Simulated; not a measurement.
# WO3 (P4/nmm): a series of runs, part 2 of 2

Earlier steps stand in the parts before.

### 5 Band structure, BLYP

File input.yaml:

```yaml
crystal:
  lattice:
    - [5.3031, 0.0, 0.0]
    - [0.0, 5.3031, 0.0]
    - [0.0, 0.0, 3.9348]
  atoms:
    - { symbol: W, position: [0.0, 0.5, 0.0664] }
    - { symbol: W, position: [0.5, 0.0, 0.9336] }
    - { symbol: O, position: [0.0, 0.5, 0.506] }
    - { symbol: O, position: [0.5, 0.0, 0.494] }
    - { symbol: O, position: [0.25, 0.25, 0.0] }
    - { symbol: O, position: [0.75, 0.25, 0.0] }
    - { symbol: O, position: [0.75, 0.75, 0.0] }
    - { symbol: O, position: [0.25, 0.75, 0.0] }
hamiltonian:
  xc: blyp
  pseudopotentials: { kind: paw }
kpoints:
  mp_grid: { grid: [4, 4, 5] }
  band_path:
    path:
      - [[0.0, 0.0, 0.0], [0.0, 0.5, 0.0], [0.5, 0.5, 0.0], [0.0, 0.0, 0.0], [0.0, 0.0, 0.5], [0.0, 0.5, 0.5], [0.5, 0.5, 0.5], [0.0, 0.0, 0.5]]
      - [[0.0, 0.5, 0.0], [0.0, 0.5, 0.5]]
      - [[0.5, 0.5, 0.0], [0.5, 0.5, 0.5]]
    npoints: 10
scf:
  occupations: { method: fermi_dirac, width: 0.05 }
  n_extra_bands: 20
output:
  forces: true
  stress: true
  eigenvalues: true
  fatbands: false
```

Run with:

```sh
$ dft run input.yaml --threads 4 --pin off --max-ram 11264MiB --backend cpu --events-out ev --progress --plain --runs-dir out
```

Wall time 4.4 s (4 threads of Arm Neoverse V2, shared host); peak memory 0.54 GiB.

The run converged. Its results:

| Property | Result |
| --- | --- |
| Free energy | -24237.6412 eV |
| Pressure | 12.4 GPa |
| Largest force | 1.371 eV/Å |
| Band gap on the k mesh | 0.68 eV, indirect (least direct gap 0.69 eV) |
| Band gap along the path | 0.68 eV, indirect (least direct gap 0.69 eV) |

Forces on the atoms (eV/Å):
```
W    0.000  0.000 -0.903
W    0.000  0.000  0.903
O    0.000  0.000  1.371
O    0.000  0.000 -1.371
O    0.000  0.000  0.000
O    0.000  0.000  0.000
O    0.000  0.000  0.000
O    0.000  0.000  0.000
```

Stress tensor (GPa, compression positive):
```
11.27  0.00  0.00
 0.00 11.27  0.00
 0.00  0.00 14.70
```

Levels at the corners of the path, in eV from the valence-band top:
```csv
point,band 30,band 31,band 32,band 33,band 34,band 35
Γ,-1.14,-1.14,-0.01,0.68,1.68,1.68
X,-1.98,-0.80,-0.80,3.21,3.21,3.53
M,-1.64,-1.46,-1.46,1.82,1.82,4.10
Γ,-1.14,-1.14,-0.01,0.68,1.68,1.68
Z,-0.37,-0.37,0.00,0.70,3.92,3.92
R,-0.87,-0.66,-0.66,3.47,3.47,4.58
A,-1.83,-0.39,-0.39,3.94,3.94,4.10
Z,-0.37,-0.37,0.00,0.70,3.92,3.92
X,-1.98,-0.80,-0.80,3.21,3.21,3.53
R,-0.87,-0.66,-0.66,3.47,3.47,4.58
M,-1.64,-1.46,-1.46,1.82,1.82,4.10
A,-1.83,-0.39,-0.39,3.94,3.94,4.10
```

Caveat: the pressure holds a Pulay correction of +0.8 GPa for the finite cutoff; spin-orbit coupling is left out, which moves the levels of the heavy elements; the cell was measured hot, at 1200 K; the PAW data sets come from PBE, with cores solved anew for the run's functional, which leaves a small shift of forces and pressure; forces of over 1 eV/Å show positions far from the minimum, so gaps and moduli don't describe the material at rest. Expect the measured gap to be larger: semilocal functionals such as BLYP lack the derivative discontinuity.

### 6 Band structure, r2SCAN

Edit input.yaml of step 5 so:

```diff
@@ -15,3 +15,3 @@
 hamiltonian:
-  xc: blyp
+  xc: r2scan
   pseudopotentials: { kind: paw }
@@ -32,2 +32,2 @@
   eigenvalues: true
-  fatbands: false
+  fatbands: true
```

Potentials or basis: built-in PAW.

Run with:

```sh
$ dft run input.yaml --threads 4 --pin off --max-ram 11264MiB --backend cpu --events-out ev --progress --plain --runs-dir out
```

The log of the run:

```text
Warning: RAYON_NUM_THREADS=4 ignored (pool sized by the plan → 4); use --threads N
scf.n_extra_bands = 20 over 32 filled bands (N_el = 64.0): the run solves 52 bands
Engine: dft, aarch64-unknown-linux-gnu
Pseudopotentials: kind: paw
Pseudopotential: W, paw, valence charge 14, recommended cutoff 500 eV (meta_gga), W.paw
Pseudopotential: O, paw, valence charge 6, recommended cutoff 500 eV (meta_gga), O.paw
Functional definition: r2SCAN
  parameter k0 = 0.174
  parameter k1 = 0.065
  parameter a1 = 4.9479
  exchange = r2scan_x(k0 = k0, k1 = k1, a1 = a1)
  correlation = r2scan_c
Crystal: 8 atoms, lattice volume = 110.658 Å³
Basis set: ecut = 500 eV, 2803 PW (Γ), exchange–correlation on 160×160×120 points (64 copies of the dense FFT grid, shifted against one another)
Bands: 52, of which v1, the nominal top of the filled ones, is band 32 counted from 1 (31 counted from 0)
Symmetry: 16 space group operations
Space group: P4/nmm (ITA 129), of the structure as read, at distance tolerance 4.8e-5 Å
k-points: 18 of 80
Non-local potential: W, projectors of the file, l = 0: 3, l = 1: 2, l = 2: 2, l = 3: 1
Non-local potential: O, projectors of the file, l = 0: 2, l = 1: 2, l = 2: 1
PAW form: soft (Blöchl's): semilocal exchange-correlation on the pseudo side does not see the compensation charge
PAW frozen core: W, regenerated for the run's functional (the file was generated under x = pbe(κ = 0.804, μ = 0.2195149727645171), c = pbe(β = 0.06672455060314922))
PAW frozen core: O, regenerated for the run's functional (the file was generated under x = pbe(κ = 0.804, μ = 0.2195149727645171), c = pbe(β = 0.06672455060314922))
[... 21 lines left out ...]
E sigma→0 (E₀):  -24208.906403 eV
Entropy (-TS):   -0.000010 eV (-0.001 meV/atom)
Fermi energy:    6.273481 eV
--- Per-component energies (eV) ---
  E_band       = -764.968797
  E_kinetic    = 1949.700408
  E_local      = -5466.182388  (includes V_loc(G=0)·N_el)
  E_nonlocal   = 280.632385
  E_hartree    = 2016.798330
  E_xc         = -932.636031
  E_vxc        = -1145.504715  (∫ρ·V_xc dr)
  E_paw        = -18144.143397  (= ΣΔE_a)
  E_vpaw       = -484.843478  (= ΣTr[D̂ρ^β])
  E_aug_tail   = 0.005985  (compensation charges beyond the density's cutoff)
  E_vtau       = 67.625626  (kinetic-family band-sum trace: ∫τ·v_τ [+ j·A + Jᵃ·Aᵃ] dr)
  E_ewald      = -3911.714148
  E_core_change = -1.367543  (= ΣΔE_core)
  E_smearing   = -0.000010  (= −TS)
  E_closure    = -0.000000  (closes the sum)
  Σ components = -24208.906408   (vs F -24208.906408, Δ=0.00e0)
--- Forces (eV/Å), atoms counted from 1 ---
  atom   1  W      0.00000000     0.00000000    -0.33729585
  atom   2  W      0.00000000     0.00000000     0.33729585
  atom   3  O      0.00000000     0.00000000     0.51878861
  atom   4  O      0.00000000     0.00000000    -0.51878861
  atom   5  O      0.00000000    -0.00000000     0.00000000
  atom   6  O      0.00000000     0.00000000     0.00000000
  atom   7  O      0.00000000    -0.00000000     0.00000000
  atom   8  O      0.00000000     0.00000000     0.00000000
  max |Σ_I F_I| component: 7.65e-29 eV/Å
--- Stress (GPa, compression-positive) ---
        0.907840       0.000000       0.000000
        0.000000       0.907840       0.000000
        0.000000       0.000000       4.177545
  P = ⅓ Tr σ = 1.9977 GPa (19.977 kbar)
--- Band table (eV; the first three rows and the last of 18) ---
  k-point 0: bands = ["-70.8683", "-70.8676", "-34.5774", "-34.5730", "-34.4776", "-34.4776", "-34.3933", "-34.3933", "-13.7876", "-13.1023", "-12.9930", "-12.9023", "-11.7494", "-11.7494", "-1.6526", "-1.2416", "0.0526", "1.6137", "1.6137", "2.4135", "2.7283", "2.7283", "2.8363", "2.8363", "3.0338", "4.0755", "4.0755", "4.1301", "4.5065", "4.6063", "4.6063", "5.7931", "6.7425", "7.7390", "7.7390", "11.1389", "11.1674", "11.1674", "11.6055", "11.6621", "12.6536", "13.0629", "16.5709", "18.7718", "18.7718", "18.8143", "20.4763", "20.5663", "20.6581", "20.8188", "21.4831", "23.5612"]
  k-point 1: bands = ["-70.8682", "-70.8676", "-34.5959", "-34.5913", "-34.4766", "-34.4766", "-34.3925", "-34.3925", "-13.6668", "-12.9878", "-12.7685", "-12.6820", "-11.7436", "-11.7436", "-1.6519", "-1.2473", "0.0807", "0.8710", "0.8710", "1.0503", "1.5598", "2.5598", "2.5598", "2.9784", "2.9784", "3.7510", "4.4270", "4.5020", "4.5020", "4.6273", "4.6273", "5.7959", "6.7473", "8.5792", "8.5792", "11.3297", "11.3297", "11.6034", "11.6612", "12.5589", "13.5008", "14.8813", "15.9775", "18.7945", "19.1287", "19.1287", "19.2221", "21.0538", "21.1246", "21.1801", "21.8610", "23.2971"]
  k-point 2: bands = ["-70.8681", "-70.8675", "-34.6257", "-34.6206", "-34.4751", "-34.4751", "-34.3912", "-34.3912", "-13.5462", "-12.9794", "-12.1951", "-12.1360", "-11.7342", "-11.7342", "-1.6507", "-1.3212", "-0.7345", "-0.4870", "0.1270", "0.1819", "0.1819", "2.1706", "2.1706", "2.9305", "2.9305", "3.4534", "4.3022", "4.5949", "4.5949", "5.2972", "5.2972", "5.8005", "6.7542", "9.8170", "9.8170", "11.5997", "11.6589", "11.7429", "11.7429", "14.0149", "15.1186", "15.2515", "17.3300", "17.9094", "18.7806", "20.0605", "20.0605", "21.4480", "21.6703", "21.9321", "21.9321", "22.3021"]
  k-point 17: bands = ["-70.8678", "-70.8678", "-34.6231", "-34.6231", "-34.4797", "-34.4797", "-34.3869", "-34.3869", "-13.2403", "-13.2403", "-12.1620", "-12.1620", "-11.7727", "-11.7727", "-1.4912", "-1.4912", "-0.6368", "-0.6368", "0.1224", "0.1224", "2.1816", "2.1816", "2.2176", "2.2176", "3.3283", "3.3283", "3.7174", "3.7174", "3.9192", "3.9192", "5.2691", "5.2691", "9.8542", "9.8542", "10.2173", "10.2173", "11.7246", "11.7246", "13.0624", "13.0624", "16.3437", "16.3437", "17.5360", "17.5360", "18.7202", "18.7202", "19.1475", "19.1475", "21.4974", "21.4974", "22.1974", "22.1974"]
```

bands.tsv:

```text
[... 114 lines left out ...]
6.440444	-77.141230	-77.141230	-40.901654	-40.901654	-40.752910	-40.752910	-40.660189	-40.660189	-19.504389	-19.504389	-18.326297	-18.326297	-18.044375	-18.044375	-7.774962	-7.774962	-7.209623	-7.209623	-6.247472	-6.247472	-4.129247	-4.129247	-4.087684	-4.087684	-2.943620	-2.943620	-2.545474	-2.545474	-2.382748	-2.382748	-0.893792	-0.893792	3.776760	3.776760	3.943195	3.943195	5.553362	5.553362	6.839605	6.839605	10.197459	10.197459	11.509570	11.509570	12.553488	12.553488	12.861086	12.861086	15.092560	15.092560	15.617439	15.617439
```

It took 12 s on 4 threads of Arm Neoverse V2, shared host; peak memory 0.74 GiB.

Results:

```yaml
Free_energy: -24208.9064 eV
Pressure: 2.0 GPa
Largest_force: 0.519 eV/Å
Band_gap_on_the_k_mesh: 0.94 eV, indirect (least direct gap 0.95 eV)
Band_gap_along_the_path: 0.94 eV, indirect (least direct gap 0.95 eV)
```

Forces in eV/Å, atoms in the order of the input:
```
W    0.000  0.000 -0.337
W    0.000  0.000  0.337
O    0.000  0.000  0.519
O    0.000  0.000 -0.519
O    0.000  0.000  0.000
O    0.000  0.000  0.000
O    0.000  0.000  0.000
O    0.000  0.000  0.000
```

Stress tensor (GPa, compression positive):
```
0.91 0.00 0.00
0.00 0.91 0.00
0.00 0.00 4.18
```

Levels at the corners of the path, in eV from the valence-band top:
```tsv
point	band 28	band 29	band 30	band 31	band 32	band 33	band 34	band 35	band 36	band 37
Γ	-1.67	-1.29	-1.20	-1.20	-0.01	0.94	1.94	1.94	5.34	5.37
X	-2.07	-2.06	-2.06	-0.83	-0.83	3.51	3.51	3.83	3.83	3.88
M	-2.08	-1.72	-1.72	-1.54	-1.54	2.08	2.08	4.42	4.42	5.33
Γ	-1.67	-1.29	-1.20	-1.20	-0.01	0.94	1.94	1.94	5.34	5.37
Z	-1.21	-1.21	-0.39	-0.39	0.00	0.95	4.22	4.22	5.80	5.86
R	-1.02	-0.91	-0.91	-0.70	-0.70	3.77	3.77	4.91	4.91	5.03
A	-2.07	-1.91	-1.91	-0.42	-0.42	4.25	4.25	4.42	4.42	6.03
Z	-1.21	-1.21	-0.39	-0.39	0.00	0.95	4.22	4.22	5.80	5.86
X	-2.07	-2.06	-2.06	-0.83	-0.83	3.51	3.51	3.83	3.83	3.88
R	-1.02	-0.91	-0.91	-0.70	-0.70	3.77	3.77	4.91	4.91	5.03
M	-2.08	-1.72	-1.72	-1.54	-1.54	2.08	2.08	4.42	4.42	5.33
A	-2.07	-1.91	-1.91	-0.42	-0.42	4.25	4.25	4.42	4.42	6.03
```

Caveat: spin-orbit coupling is left out, which moves the levels of the heavy elements; the cell was measured hot, at 1200 K; the PAW data sets come from PBE, with cores solved anew for the run's functional, which leaves a small shift of forces and pressure. r2SCAN opens gaps a little over a GGA but as a rule still falls short of measured ones.

### 7 Overview

| level | cutoff (eV) | gap on the mesh (eV) | pressure (GPa) | largest force (eV/Å) |
| --- | --- | --- | --- | --- |
| PBEsol | 420 | 0.57 | 2.5 | 0.88 |
| RPBE | 420 | 0.68 | 11.1 | 1.06 |
| revPBE | 420 | 0.67 | 10.2 | 1.05 |
| BLYP | 420 | 0.68 | 12.4 | 1.37 |
| r2SCAN | 500 | 0.94 | 2.0 | 0.52 |

Alike in all rows: task band structure; potentials or basis built-in PAW; no spin polarisation; cell as given; k mesh 4 × 4 × 5; smearing fermi-dirac 0.05 eV.

On the cell as given the gap runs from 0.56 eV (PBEsol) to 0.94 eV (r2SCAN). The pressure there spans 2.0 GPa (r2SCAN) to 12.4 GPa (BLYP); a positive pressure means that this level wants a larger cell, a negative one a smaller.

Caveats: spin-orbit coupling is left out, which moves the levels of the heavy elements; the cell was measured hot, at 1200 K; the PAW data sets come from PBE, with cores solved anew for the run's functional, which leaves a small shift of forces and pressure; forces of over 1 eV/Å show positions far from the minimum, so gaps and moduli don't describe the material at rest (some runs).

Absolute energies hang on the potentials; compare differences alone.
